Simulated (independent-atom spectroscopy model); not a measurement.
**X-ray fluorescence of In₂HgS₄**

Material: In₂HgS₄, density 5.87 g/cm³ (from a cell in the Crystallography Open Database). Simulated primary fluorescence of a thick homogeneous sample (Sherman equation, xraylib cascade cross sections); no secondary enhancement or detector response. Only a fixed set of main lines is modelled (Kα, Kβ; from Sc Lℓ, Lη, Lα, Lβ1-4,6,15, Lγ1-3; from Gd Mα and Mβ, which are rough), and Siegbahn partners within 80 eV are merged at their weighted mean. Lines under 1 keV or 0.3 % are left out.

Input settings:

```yaml
task: "xrf"
elements: ["In", "Hg", "S"]
counts: [2, 1, 4]
density: 5.87   # g/cm^3
photon_energy: 30.0   # keV
incidence_angle: 45   # deg
take_off_angle: 45   # deg
```

Conditions: 30 keV photons, incidence 45°, take-off 45° from the surface.

| energy (keV) | assignment | relative intensity | depth (μm) |
| --- | --- | --- | --- |
| 3.286 | In Lα1,2 | 0.39 | 1.1 |
| 9.899 | Hg Lα2 | 0.72 | 8.6 |
| 9.989 | Hg Lα1 | 6.4 | 8.8 |
| 11.561 | Hg Lβ4 | 0.72 | 12 |
| 11.824 | Hg Lβ1 | 5.7 | 12 |
| 11.923 | Hg Lβ2,15 | 1.9 | 13 |
| 11.992 | Hg Lβ3 | 0.88 | 13 |
| 13.830 | Hg Lγ1 | 1.1 | 12 |
| 24.002 | In Kα2 | 52.8 | 24 |
| 24.210 | In Kα1 | 100.0 | 24 |
| 27.263 | In Kβ1,3 | 31.8 | 27 |
| 27.863 | In Kβ2 | 6.0 | 28 |

The depth is the 1/e sampling depth of each line in this geometry.

No peak is listed for S: its lines are not excited, lie outside the range or fall under the cut.
